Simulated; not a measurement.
Crystal: CrSiTe3.

```
Te Cr Si
1.0
     3.41526    1.97180    7.25768
    -3.41526    1.97180    7.25768
     0.00000   -3.94360    7.25768
Te Cr Si
6 2 2
Direct
  0.43975 0.07765 0.72118
  0.07765 0.72118 0.43975
  0.72118 0.43975 0.07765
  0.27882 0.56025 0.92235
  0.92235 0.27882 0.56025
  0.56025 0.92235 0.27882
  0.66619 0.66619 0.66619
  0.33381 0.33381 0.33381
  0.05220 0.05220 0.05220
  0.94780 0.94780 0.94780
```

The cell is a database's computed one.

| Quantity | Value |
| --- | --- |
| Program | unnamed code |
| Task | relaxation of cell and atoms |
| Functional | LDA |
| Potentials or basis | built-in PAW |
| Cutoff | 420 eV (not typed: the program's choice for these potentials) |
| k mesh | 5 × 5 × 5 |
| Occupations | fermi-dirac, width 0.05 eV |
| Spin | collinear spin, ferromagnetic start |
| Starting moments | [0.0, 0.0, 0.0, 0.0, 0.0, 0.0, 3.0, 3.0, 0.0, 0.0] μB |

At the start: volume 29.32 Å³/atom.

Question: Where does the relaxation end?

Answer: It ends after 7 steps and the volume is 25.57 Å³/atom (-12.8 %); space group R-3 (No. 148, to 0.05 Å); moment 5.97 μB per cell.

Step by step:
```
step  energy change (eV)  largest force (eV/Å)  volume (Å³)
   1              0.0000                0.4609       293.25
   2             -0.3031                0.1055       276.05
   3             -0.3631                0.0581       265.59
   4             -0.3885                0.1978       258.36
   5             -0.4035                0.0113       256.38
   6             -0.4039                0.0031       255.73
   7             -0.3973                0.0031       255.73
```

Final structure:
```
Te Cr Si
1.0
     3.35134    1.93490    6.57288
    -3.35134    1.93490    6.57288
     0.00000   -3.86979    6.57288
Te Cr Si
6 2 2
Direct
  0.45290 0.08065 0.71930
  0.08065 0.71930 0.45290
  0.71930 0.45290 0.08065
  0.28070 0.54710 0.91935
  0.91935 0.28070 0.54710
  0.54710 0.91935 0.28070
  0.66529 0.66529 0.66529
  0.33471 0.33471 0.33471
  0.05746 0.05746 0.05746
  0.94254 0.94254 0.94254
```

Caveat: the plane-wave basis is chosen anew once the cell has moved, so the energies of steps on either side of that aren't comparable; only a ferromagnetic start was run, and an antiferromagnetic order may lie lower in energy; the PAW data sets come from PBE, with cores solved anew for the run's functional, which leaves a small shift of forces and pressure.

Cost: a run of the LDA cell relaxation behind this (10 atoms in its input) took 4.8 min on 4 threads of Arm Neoverse V2, with a peak memory of 1.4 GiB. The command was `dft run input.yaml --threads 4 --pin off --max-ram 11264MiB --backend cpu --events-out ev --progress --plain --runs-dir out`. The host was shared with other jobs. The program was a development build.
